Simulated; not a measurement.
Here is a calculation.

The input input.yaml:

```yaml
crystal:
  lattice:
    - [2.988, 0.0, 0.0]
    - [0.0, 2.988, 0.0]
    - [0.0, 0.0, 3.35]
  atoms:
    - { symbol: Rh, position: [-0.006673, 0.000128, 0.008628] }
    - { symbol: Ti, position: [0.488191, 0.5009, 0.508975] }
kpoints:
  mp_grid: { grid: [9, 9, 8] }
scf:
  occupations: { method: fermi_dirac, width: 0.05 }
hamiltonian:
  xc: pbe
  pseudopotentials: { kind: all_electron, lapw: { basis_error: 0.001 } }
output:
  forces: true
  stress: true
  eigenvalues: true
  populations: true
```

Potentials or basis: all-electron LAPW, scalar-relativistic.

The run is started by

```bash
$ dft run input.yaml --threads 1 --pin off --max-ram 3072MiB --backend cpu --events-out ev --progress --plain --runs-dir out
```

(1) Estimate the band gap on the k mesh.

(2) Estimate the largest force.

Results:

(1) none (metal or under the smearing width).

(2) 0.061 eV/Å.

Timing: the PBE single point behind this (2 atoms in its input) needed 69 s (wall time) on one thread of Intel Xeon 6975P-C (Granite Rapids), with a peak memory of 0.81 GiB. The host was shared with other jobs. The program was a development build.
